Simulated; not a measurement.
## Sr4Ta2O9: ⁸⁷Sr NMR of the central transition

Cell: a computed structure from the Materials Project (it need not be an observed phase), taken as it stands.

Space group P-3c1 (No. 165); a = 5.9461, c = 15.3865 Å, γ = 120.00°.

| site | Wyckoff | site symmetry | x | y | z |
| --- | --- | --- | --- | --- | --- |
| Sr1 | 4d | 3.. | 0.3333 | 0.6667 | 0.5278 |
| Sr2 | 4d | 3.. | 0.3333 | 0.6667 | 0.8011 |
| Ta | 4c | 3.. | 0.0000 | 0.0000 | 0.6495 |
| O13 | 6f | .2. | 0.0000 | 0.7516 | 0.2500 |
| O14 | 12g | 1 | 0.0399 | 0.7306 | 0.9071 |

One atom of each set is listed.

Level of theory: DFT, PBE, plane waves and PAW, scalar-relativistic, 420 eV cutoff, Γ-centred 5×5×2 k-points, Fermi–Dirac smearing 0.02 eV.

⁸⁷Sr has I = 9/2 and Q = 305.0 mb (Pyykkö 2018); at 28.2 T its Larmor frequency is ν₀ = 52.2 MHz. Only the quadrupole interaction is simulated: positions count from each site's isotropic chemical shift, and shift anisotropy, dipolar and J coupling are left out.

The Sr sites: Sr1 (4 atoms; 6 O at 2.50–2.70 Å); Sr2 (4 atoms; 6 O at 2.41–2.55 Å).

Fitted components of the simulated spectrum:

```
component  |C_Q| (MHz)     η
        A         24.5  0.00
        B         59.6  0.00
```

(1) Which site most likely gives which component?

Answers

(1) By the calculation, A is Sr1, B is Sr2. An axis of threefold or higher order runs through Sr1 and Sr2, so V_zz lies along it and η is zero. Like point charges on the first shell alone (each adding as 1/d³) would give the same order.

Without spin–orbit coupling (the program notes it for Sr) the gradients can shift by some per cent, and by up to a factor of two, as the program warns.

The run behind this (30 atoms in its input) took 52 s (wall time) on one thread of Intel Xeon Platinum 8488C (Sapphire Rapids). Launch command: `dft run input.yaml --threads 1 --pin off --max-ram 2560MiB --backend cpu --events-out ev --progress --plain --runs-dir out`. The host was shared, and the program was a development build.
